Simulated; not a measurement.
# Ga2AsP: the effect of functional

Crystal: Ga2AsP.

```
As Ga P
1.0
     1.93855    1.11922    6.33053
    -1.93855    1.11922    6.33053
     0.00000   -2.23845    6.33053
As Ga P
1 2 1
Cartesian
  0.0000 0.0000 16.6189
  0.0000 0.0000 9.4485
  0.0000 0.0000 0.0464
  0.0000 0.0000 7.1215
```

The cell comes from a database or a generator and needn't be the stable form of this composition.

The cell isn't the ideal one: volume scaled by 0.96.

Alike in all runs:

```yaml
Program: an electronic-structure code
Task: single point
Potentials_or_basis: all-electron LAPW, scalar-relativistic
Basis_error_allowed: 0.002 eV/atom
k_mesh: 8 × 8 × 8
Occupations: fermi-dirac, width 0.05 eV
Spin: no spin polarisation
```

**Question.** One run gave: gap on the mesh 1.63 eV; pressure 3.6 GPa; largest force 0.05 eV/Å. Which functional did it use?
A. LDA
B. r2SCAN
C. PBEsol

**Answer.** B.

```csv
functional,cutoff,gap on the mesh (eV),pressure (GPa),largest force (eV/Å)
LDA,310 eV (chosen from the basis error),1.07,0.6,0.04
PBEsol,309 eV (chosen from the basis error),1.18,2.9,0.06
r2SCAN,309 eV (chosen from the basis error),1.63,3.6,0.05
```

A k mesh can miss the band edges.

Wall times with 4 atoms in the input: LDA single point, 74 s; PBEsol single point, 74 s; r2SCAN single point, 78 s. They ran on 2 threads of Arm Neoverse V2. This isn't a like-for-like benchmark. The hosts were shared, so the times are rough. The program was a development build.
